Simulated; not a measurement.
# ZrAg: the cost of one run


1 further run of the same task is left out (set aside as unsound or not needed).

**1. The starting structure**

It takes space group P4/nmm (No. 129, tetragonal). Conventional cell: a = 3.468 Å, b = 3.468 Å, c = 6.603 Å, α = 90.00°, β = 90.00°, γ = 90.00°. Zr (site symmetry 4mm) is surrounded by 5 Ag at 2.96 to 3.04 Å and 4 Zr at 3.11 Å. Ag (site symmetry 4mm) is surrounded by 4 Ag at 2.82 Å and 5 Zr at 2.96 to 3.04 Å.

Coordinates:

```xyz
4
Lattice="3.4680 0.0000 0.0000 0.0000 3.4680 0.0000 0.0000 0.0000 6.6030" Properties=species:S:1:pos:R:3 pbc="T T T"
Zr    0.0000    1.7340    4.2589
Zr    1.7340    0.0000    2.3441
Ag    0.0000    1.7340    0.6933
Ag    1.7340    0.0000    5.9097
```

The structure comes from the Crystallography Open Database.

**2. Functional and cell changed: PBE**

Against the listed cell: strain xx, yy, zz, yz, xz, xy = +0.0, +0.0, +0.0, +0.0, +0.0, +0.0 %.

The input, input.yaml:

```yaml
crystal:
  lattice:
    - [3.46768788, 0.0, 0.0]
    - [0.0, 3.46768788, 0.0]
    - [0.0, 0.0, 6.60240573]
  atoms:
    - { symbol: Zr, position: [0.0, 0.5, 0.645] }
    - { symbol: Zr, position: [0.5, 0.0, 0.355] }
    - { symbol: Ag, position: [0.0, 0.5, 0.105] }
    - { symbol: Ag, position: [0.5, 0.0, 0.895] }
basis:
  ecutwfc: 420
kpoints:
  mp_grid: { grid: [12, 12, 6] }
hamiltonian:
  xc: pbe
scf:
  occupations: { method: gaussian, width: 0.1 }
output:
  forces: true
  stress: true
  eigenvalues: true
```

Launch:

```sh
$ dft run input.yaml --threads 1 --pin off --max-ram 1331MiB --backend cpu --events-out ev --progress --plain --runs-dir out
```

What time and memory should one allow on 1 thread of an x86-64 CPU, shared host?

About 5.6 s, with a peak of 0.57 GiB.
